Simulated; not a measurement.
The system is Mg3Co.

```
CELL_PARAMETERS angstrom
3.04549 0.00000 0.00000
0.00000 4.60241 0.00000
0.00000 0.00000 5.03092
ATOMIC_POSITIONS crystal
Co 0.50000 0.00000 0.16225
Mg 0.50000 0.50000 0.85243
Mg 0.00000 0.50000 0.31536
Mg 0.00000 0.00000 0.66996
```

The cell comes from a database or a generator and needn't be the stable form of this composition.

* Program: an electronic-structure code
* Task: single point
* Functional: PBE
* Potentials or basis: built-in PAW
* Cutoff: 420 eV (not typed: the program's choice for these potentials)
* k mesh: 9 × 6 × 5
* Occupations: fermi-dirac, width 0.05 eV
* Spin: collinear spin, ferromagnetic start
* Starting moments: [2.0, 0.0, 0.0, 0.0] μB

On this cell: pressure 1.1 GPa; largest force 0.137 eV/Å; net moment 1.15 μB per cell; site moments Co +1.27; Mg +0.00, -0.02, -0.03 μB; band gap on the k mesh none (metal or under the smearing width).

The same run follows on a disturbed copy (atoms moved at random, drawn with an rms of 0.05 Å):

```
Co Mg
1.0
     3.04549    0.00000    0.00000
     0.00000    4.60241    0.00000
     0.00000    0.00000    5.03092
Co Mg
1 3
Direct
  0.48869 0.99869 0.15538
  0.51462 0.50059 0.85003
  0.98859 0.49156 0.31311
  0.00122 0.99574 0.67204
```

Problem. What does the disturbed cell give?

Solution. The energy (extrapolated to zero smearing) moves by +3.0 meV/atom; pressure 1.2 GPa; largest force 0.259 eV/Å; net moment 1.14 μB per cell; site moments Co +1.26; Mg -0.00, -0.02 μB; band gap on the k mesh none (metal or under the smearing width).

Forces in eV/Å, atoms in the order of the input:
```
Co   0.026 -0.048  0.132
Mg  -0.196 -0.091 -0.143
Mg   0.119  0.075  0.110
Mg   0.051  0.065 -0.099
```

Stress tensor (GPa, compression positive):
```
-1.35  0.00  0.14
 0.00  2.37 -0.30
 0.14 -0.30  2.44
```

Time and hardware: of two timed runs behind this (PBE single point; inputs of 4 atoms), the shorter took 34 s of wall time and the longer 73 s, on 2 threads of Arm Neoverse N1. Launch command: `dft run input.yaml --threads 2 --pin off --max-ram 5120MiB --backend cpu --events-out ev --progress --plain --runs-dir out`. The hosts were shared, so the times are rough. The program was a development build.
